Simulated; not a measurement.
All-electron card of ScCl

```xyz
4
Lattice="1.7365 1.0026 8.9033 -1.7365 1.0026 8.9033 0.0000 -2.0051 8.9033" Properties=species:S:1:pos:R:3 pbc="T T T"
Sc    0.0000    0.0000    5.7079
Sc    0.0000    0.0000   21.0021
Cl    0.0000    0.0000   10.4543
Cl    0.0000    0.0000   16.2557
```

Atom numbers follow the list: Sc1, Sc2, Cl3, Cl4.

The cell is COD entry 4343683, as deposited and not checked against the literature; nothing was relaxed.

All numbers are computed: DFT, PBE, all-electron LAPW, scalar-relativistic; DFT, PBE, PAW with the program's default frozen-core files, scalar-relativistic.

For LAPW: a Γ-centred 10×10×10 k mesh, Fermi–Dirac smearing of 0.02 eV, basis error target 1 meV/atom, no spin polarisation. PAW takes a cutoff of 420 eV at this cell. The runs share mesh, smearing and spin set-up. Values come from LAPW unless marked.

```
Density of states at the Fermi level (0.2 eV bin) : 11.41 states/eV per cell
Bader charges (from the PAW run)                  : Sc1 +0.75, Cl3 -0.75 e
Band gap                                          : none at this level of theory (metallic, semimetallic, or a small gap that the functional closes)
Largest force                                     : 0.306 eV/Å on Sc1
Pressure at this cell                             : 1.01 GPa
Volume per atom                                   : 23.25 Å³
```

Q: Predict this quantity. Löwdin charges (with 0.35 e of the cell spilling out of the atomic basis, so their sizes and signs hang on that basis).

A: Sc1 0.48, Cl3 -0.30 e.

Q: Give the computed value. Stress xx, yy, zz (compression positive).

A: 1.17, 1.17, 0.69 GPa.

Time and hardware: of two timed runs behind this (inputs of 4 atoms), the shorter took 37 s of wall time and the longer 59 s, on one thread of Intel Xeon 6975P-C (Granite Rapids). Launch command: `dft run input.yaml --threads 1 --pin off --max-ram 3072MiB --backend cpu --events-out ev --progress --plain --runs-dir out`. The hosts were shared, and the program was a development build.
